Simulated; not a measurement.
## Ni on a Si site in Si

Computed with an electronic-structure code, DFT PBEsol, scalar-relativistic, plane waves, PAW. Run with 420 eV cutoff, 3×3×3 k-mesh, Gaussian smearing of 0.02 eV, collinear spin.

Host crystal, relaxed:

```yaml
crystal:
  lattice:
    - [0.00000, 2.71692, 2.71692]
    - [2.71692, 0.00000, 2.71692]
    - [2.71692, 2.71692, 0.00000]
  atoms:
    - { symbol: Si, position: [0.25000, 0.25000, 0.25000] }
    - { symbol: Si, position: [0.00000, 0.00000, 0.00000] }
```

Supercell of 32 atoms, rows in host cell vectors: 3 -1 -1; -1 3 -1; -1 -1 3. Atoms relax at the host's cell, keeping the symmetry that the supercell leaves at the site. The cell is small, so energies carry finite-size errors of tenths of an eV. The host's Kohn–Sham gap is 0.46 eV. Atoms are taken from and returned to the elements' standard states. Charged cells are corrected for image charges with the computed static dielectric tensor (mean 13.3) and aligned with the host's potential at far atoms (alignment terms reach 0.07 eV; the program doubts the alignment in some charges, where it is up to 0.07 eV). No band-filling term is added, and the Fermi level counts from the host's valence band top.

Defect: Ni on a Si site at (0.250, 0.250, 0.250) of the host cell.

What is the formation energy of the neutral defect?

1.62 eV.

Does the neutral defect carry a moment, and how do its surroundings relax?

It changes the cell's moment by 0.67 μB (a fraction, from partly filled bands). The nearest neighbours before are 4 Si at 2.35 Å; after relaxation the atoms near the site are 4 Si at 2.24 Å; the largest move is 0.12 Å.

Charges +1, 0, -1 were computed. Which is stable where in the gap?

Among the charges computed the stable one is 0 at the valence band top, changing to -1 at 0.26 eV. In charge +1 the extra carrier would gain by moving to a band edge of the host, so it isn't bound in the gap. In charge +1, 0, -1 the cell has partly filled bands: a level of the defect may be part filled, the carrier may sit in the host's bands, or levels may cross between the k points, so transitions that involve it are doubtful. Levels between neighbouring charges: (+1/0) -0.13 eV, (0/-1) 0.26 eV.

Time and hardware: 6 of the runs behind this took 0.85 s to 2.2 min of wall time each (median 58 s), on 1 to 4 threads of Arm Neoverse V2 (where recorded). Among them: PBEsol single point, 5.3 s on 4 threads; PBEsol relaxation (3 runs), 99 s to 2.2 min each on 4 threads. Launch command of the longest: `dft run input.yaml --threads 4 --pin off --max-ram 6144MiB --backend cpu --events-out ev --progress --plain --runs-dir out`. This isn't a like-for-like benchmark. Some machines were shared, and the program was a development build.
